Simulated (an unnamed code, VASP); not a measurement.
## One calculation of GaP, two programs

INCAR

```
ALGO     = Fast           # electronic algorithm
EDIFF    = 1E-7           # SCF threshold, eV
ENCUT    = 520            # plane-wave cutoff, eV
GGA      = PS             # functional
ISIF     = 2              # what is computed and relaxed
ISMEAR   = 0              # smearing method
LASPH    = T              # aspherical terms in the spheres
LCHARG   = T              # write CHGCAR
LELF     = T              # ELF
LREAL    = F              # projectors in reciprocal space
LVHAR    = T            
LWAVE    = F              # write WAVECAR
NBANDS   = 26             # bands
NELM     = 100            # most SCF steps
PREC     = Accurate       # precision mode
SIGMA    = 0.05           # smearing width, eV
```

File KPOINTS:

```
k-points
0
Gamma
  9 9 9
```

File POSCAR:

```
GaP
1.0
    1.9430151755      1.1218003346      6.4308101003
   -1.9430151755      1.1218003346      6.4308101003
    0.0000000000     -2.2436006692      6.4308101003
Ga P
2 2
Direct
    0.4353720000      0.4353720000      0.4353720000
    0.5646280000      0.5646280000      0.5646280000
    0.0528535424      0.0528535424      0.0528535424
    0.9380755424      0.9380755424      0.9380755424
```

Input for the unnamed code:

```yaml
crystal:
  lattice:
    - [1.9430151755, 1.1218003346, 6.4308101003]
    - [-1.9430151755, 1.1218003346, 6.4308101003]
    - [0.0, -2.2436006692, 6.4308101003]
  atoms:
    - { symbol: Ga, position: [0.435372, 0.435372, 0.435372] }
    - { symbol: Ga, position: [0.564628, 0.564628, 0.564628] }
    - { symbol: P, position: [0.0528535424, 0.0528535424, 0.0528535424] }
    - { symbol: P, position: [0.9380755424, 0.9380755424, 0.9380755424] }
basis:
  ecutwfc: 420
kpoints:
  mp_grid: { grid: [9, 9, 9] }
hamiltonian:
  xc: pbesol
scf:
  occupations: { method: gaussian, width: 0.05 }
output:
  forces: true
  stress: true
  eigenvalues: true
```

Change from the starting cell: all P atoms moved +0.087 Å, as atom 3 towards its neighbour atom 4 (P) at 2.214 Å.

Alike in both runs: task single point; functional PBEsol; k mesh 9 × 9 × 9; occupations gaussian, width 0.05 eV; no spin polarisation.

|  | VASP | unnamed code |
| --- | --- | --- |
| version | VASP 6.6.1 | unnamed code |
| potentials or method | VASP PAW PBE potentials, release 64 (Ga_d, P) | scalar-relativistic, plane waves, PAW |
| plane-wave cutoff (eV) | 520 | 420 |
| valence electrons in the cell | 36 | 36 |

|  | VASP | unnamed code | unnamed code less VASP |
| --- | --- | --- | --- |
| gap on the k mesh at the Fermi level (eV) | 0.80 | 0.79 | -0.007 |
| least direct gap on the mesh (eV) | 0.92 | 0.92 | +0.002 |
| pressure (GPa) | -2.8 | -2.8 | +0.04 |
| largest component of the traceless stress (GPa) | 0.11 | 0.12 | +0.010 |
| rms of the force components (eV/Å) | 0.286 | 0.287 | +0.0013 |

Atom by atom the forces differ by 0.006 eV/Å (rms over components).

Caveats: the PAW data sets were made with another functional, which shifts forces and pressure a little (VASP); an odd mesh through Γ misses points on the zone boundary, where band edges often lie.
